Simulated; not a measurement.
**LaI**

Computed with an electronic-structure code (plane waves, PAW, 420 eV cutoff): PBE, scalar-relativistic, no spin polarisation, 10×10×4 k-mesh, Gaussian smearing of 0.05 eV; PAW files: the program's generated set soft_2.

```
La I
1.0
     3.97729    0.00000    0.00000
    -1.98864    3.44443    0.00000
     0.00000    0.00000    9.71280
La I
2 2
Cartesian
  0.0000 0.0000 0.0000
  0.0000 0.0000 4.8564
  0.0000 2.2963 2.4282
  1.9886 1.1481 7.2846
```

The chain of runs began from a cell as deposited in COD, expanded in volume.

The cell has space group P6_3/mmc (read at 0.01 Å). In it the stress is 0.01, 0.01, -0.01, 0.00, 0.00, 0.00 GPa and the largest force component 0.000 eV/Å. Each change below starts from this cell, without further relaxation. Stress is in GPa, positive in compression, in the order xx, yy, zz, yz, xz, xy; energies are counted from the cell above and are free energies with the smearing's entropy, which match forces and stress in a metal.

Q: What happens when atom 3 (I) is moved by 0.12 Å along z?

A: The energy changes by 31.4 meV per cell, and the force on it along the shift is -0.528 eV/Å (−F/u = 4.40 eV/Å²). Stress: 0.15, 0.15, 0.20, 0.00, 0.00, 0.00.
| atom | Fx (eV/Å) | Fy | Fz |
| --- | --- | --- | --- |
| La1 | 0.000 | 0.000 | 0.196 |
| La2 | 0.000 | 0.000 | 0.294 |
| I3 | 0.000 | 0.000 | -0.528 |
| I4 | 0.000 | 0.000 | 0.038 |
In a harmonic crystal the energy would rise by −½F·u = ½ × 4.40 × 0.12² eV = 31.7 meV, which matches.

Q: What happens when atom 3 (I) is moved by 0.05 Å along x?

A: The energy changes by 3.3 meV per cell, and the force on it along the shift is -0.131 eV/Å (−F/u = 2.62 eV/Å²). Stress: 0.02, 0.01, 0.02, 0.00, 0.00, 0.14.
| atom | Fx (eV/Å) | Fy | Fz |
| --- | --- | --- | --- |
| La1 | 0.062 | 0.003 | -0.004 |
| La2 | 0.062 | 0.003 | 0.004 |
| I3 | -0.131 | -0.006 | 0.000 |
| I4 | 0.006 | 0.000 | 0.000 |
In a harmonic crystal the energy would rise by −½F·u = ½ × 2.62 × 0.05² eV = 3.3 meV, which matches.

Q: A single strain component, atoms carried along, gave the stress 0.05, 0.07, 0.02, 0.00, 0.00, -0.93. Which component, and about how large?

A: An engineering strain of 3 % in xy; the energy changes by 11.6 meV per cell.

Q: What stress follows from an engineering strain of 3 % in zz, atoms carried along?

A: -0.70, -0.70, -2.05, 0.00, 0.00, 0.00 GPa; the energy changes by 26.2 meV per cell.
The change of the stress over the strain gives a clamped-atom stiffness of about 68 GPa for this component, a secant value that lies under the elastic constant in tension and over it in compression, by several per cent for each per cent of strain.
In a harmonic crystal the energy would rise by V(½Cε² − σ₀ε), with σ₀ the stress of the unstrained cell, = 25.6 meV, which matches.

Q: All atoms and the cell are disturbed at random:
```
CELL_PARAMETERS angstrom
3.93708 0.01317 -0.03111
-1.95713 3.43589 0.02025
-0.07597 0.01324 9.74091
ATOMIC_POSITIONS crystal
La 0.98773 0.97080 0.00992
La 0.01314 0.03037 0.48072
I 0.35118 0.66680 0.25260
I 0.64795 0.33203 0.75676
```
Give the energy change, the stress and the forces.

A: 187.8 meV per cell; stress 1.24, 1.02, 1.14, -0.69, 0.69, 0.25 GPa.
| atom | Fx (eV/Å) | Fy | Fz |
| --- | --- | --- | --- |
| La1 | -0.026 | 0.311 | -0.386 |
| La2 | 0.153 | -0.330 | 1.115 |
| I3 | -0.246 | 0.057 | -0.464 |
| I4 | 0.120 | -0.038 | -0.265 |

Q: All atoms and the cell are disturbed at random:
```
CELL_PARAMETERS angstrom
4.01672 -0.03627 -0.03551
-2.03977 3.44115 0.02920
-0.08672 0.03226 9.75933
ATOMIC_POSITIONS crystal
La 0.96616 0.04311 0.01100
La 0.09429 0.04517 0.50245
I 0.30311 0.63641 0.23548
I 0.63644 0.27531 0.75107
```
Give the energy change, the stress and the forces.

A: 545.2 meV per cell; stress 0.35, 1.66, 3.93, 1.58, 1.85, 0.97 GPa.
| atom | Fx (eV/Å) | Fy | Fz |
| --- | --- | --- | --- |
| La1 | 0.586 | -0.971 | -0.967 |
| La2 | -0.802 | -0.588 | -0.559 |
| I3 | -0.087 | 0.917 | 1.148 |
| I4 | 0.303 | 0.643 | 0.378 |

These numbers lack spin–orbit coupling.

Iodine is held more stiffly along the hexagonal axis than within the layer, at 4.40 against 2.62 eV/Å². The geometry of this NiAs-type cell accounts for the direction of the difference: iodine sits in a trigonal prism of lanthanum stretched along the axis, so an axial shift changes the La–I bond lengths more than a lateral one does. The reaction forces fall almost entirely on lanthanum, with little on the other iodine layer, which points to short-range La–I coupling. For the axial shift, the lanthanum layer being approached feels 0.294 eV/Å and the one left behind 0.196 eV/Å, as expected when repulsion steepens on compression while the stretched bonds soften.

Formally monovalent lanthanum keeps two valence electrons beyond those needed by iodide, and these probably occupy La 5d-derived metal–metal bonding bands; the mechanical response alone cannot isolate their contribution. Because each shift moves a whole periodic iodine sublattice, the force constants describe zone-centre motion, and leave open whether distortions with a larger repeat unit would lower the energy.

Cost: 7 timed runs behind this (PBE single point; inputs of 4 atoms) needed 5.8 to 46 s of wall time each (median 31 s), on 2 threads of Arm Neoverse V2. Launch command: `dft run input.yaml --threads 2 --pin off --max-ram 2662MiB --backend cpu --events-out ev --progress --plain --runs-dir out`. The hosts were shared, and the program was a development build.
